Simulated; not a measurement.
**YCl: energy from the work of forces and stress**

```xyz
4
Lattice="1.8762 1.0832 9.1750 -1.8762 1.0832 9.1750 0.0000 -2.1664 9.1750" Properties=species:S:1:pos:R:3 pbc="T T T"
Y     0.0000    0.0000    5.9682
Y     0.0000    0.0000   21.5568
Cl    0.0000    0.0000   10.6880
Cl    0.0000    0.0000   16.8370
```

Method: DFT PBE, scalar-relativistic, plane waves, PAW.

Settings: cutoff 420 eV, Γ-centred mesh 15×15×15 on the computed 4-atom cell, Gaussian smearing of 0.10 eV; no spin polarisation.

At the start the stress (GPa, compression positive, xx yy zz yz xz xy) is 1.02 1.02 2.98 0.00 0.00 0.00 and the forces (eV/Å) are Y1 (0.00, 0.00, 0.03); Y2 (0.00, 0.00, -0.03); Cl3 (0.00, 0.00, -0.16); Cl4 (0.00, 0.00, 0.16). Each variant moves atoms by u and then strains the cell by ε, so an atom ends at (r + u)(1 + ε); shears are tensor components, each standing twice in ε. The starting volume is 111.87 Å³.

Variant 1: strain (xx yy zz yz xz xy, %) -6.98 -6.98 2.02 0.00 0.00 0.00, moves (Å) Y1 (0.000, 0.000, 0.115); Y2 (0.000, 0.000, -0.115); Cl3 (0.000, 0.000, 0.082); Cl4 (0.000, 0.000, -0.082). There the stress is 16.37 16.37 12.09 0.00 0.00 0.00 GPa and the forces (eV/Å) are Y1 (0.00, 0.00, -3.08); Y2 (0.00, 0.00, 3.08); Cl3 (0.00, 0.00, -2.67); Cl4 (0.00, 0.00, 2.67).

Variant 2: strain (xx yy zz yz xz xy, %) -5.36 -5.36 0.64 0.00 0.00 0.00, moves (Å) Y1 (0.000, 0.000, -0.056); Y2 (0.000, 0.000, 0.056); Cl3 (0.000, 0.000, -0.064); Cl4 (0.000, 0.000, 0.064). There the stress is 6.06 6.06 4.62 0.00 0.00 0.00 GPa and the forces (eV/Å) are Y1 (0.00, 0.00, 0.80); Y2 (0.00, 0.00, -0.80); Cl3 (0.00, 0.00, 0.16); Cl4 (0.00, 0.00, -0.16).

Variant 3: strain (xx yy zz yz xz xy, %) -3.15 -3.15 -1.65 0.00 0.00 0.00, moves (Å) Y1 (0.000, 0.000, 0.153); Y2 (0.000, 0.000, -0.153); Cl3 (0.000, 0.000, 0.147); Cl4 (0.000, 0.000, -0.147). There the stress is 14.98 14.98 10.14 0.00 0.00 0.00 GPa and the forces (eV/Å) are Y1 (0.00, 0.00, -3.12); Y2 (0.00, 0.00, 3.12); Cl3 (0.00, 0.00, -2.70); Cl4 (0.00, 0.00, 2.70).

Variant 4: strain (xx yy zz yz xz xy, %) 1.37 1.37 -4.63 0.00 0.00 0.00, moves (Å) Y1 (0.000, 0.000, 0.083); Y2 (0.000, 0.000, -0.083); Cl3 (0.000, 0.000, -0.017); Cl4 (0.000, 0.000, 0.017). There the stress is 2.60 2.60 4.73 0.00 0.00 0.00 GPa and the forces (eV/Å) are Y1 (0.00, 0.00, -0.57); Y2 (0.00, 0.00, 0.57); Cl3 (0.00, 0.00, -0.56); Cl4 (0.00, 0.00, 0.56).

Problem. Estimate each change of free energy from forces and stresses by the trapezoid rule along the path (r + tu)(1 + tε), t from 0 to 1, and compare with the computed change.

Solution. The derivative of the energy along the path is −F·u(1 + tε) for the atoms and −V σ(1 + tε)⁻¹ : ε for the cell, with F, σ and V taken at t (σ positive in compression; 1 eV/Å³ = 160.2 GPa). Averaging t = 0 and t = 1 gives, in meV per atom:
```
variant work on atoms work on cell sum computed
      1          148.8         178.0  326.7     296.0
      2           11.9          59.7   71.6      63.6
      3          219.4         102.2  321.6     303.1
      4            7.7          23.2   30.9      31.6
```

The rule is exact for a quadratic energy surface and overshoots a term ct³ by c/2, so the difference between the last two columns measures the net anharmonic part along the path (terms of opposite sign can cancel, and the finite basis adds a little): 2 to 13 % here.

Each cell of YCl holds layers, and where no dispersion correction was added their binding is poorly described.

Cost: 5 runs of about 7.2 core-minutes in all, on Arm Neoverse N1 (shared hosts).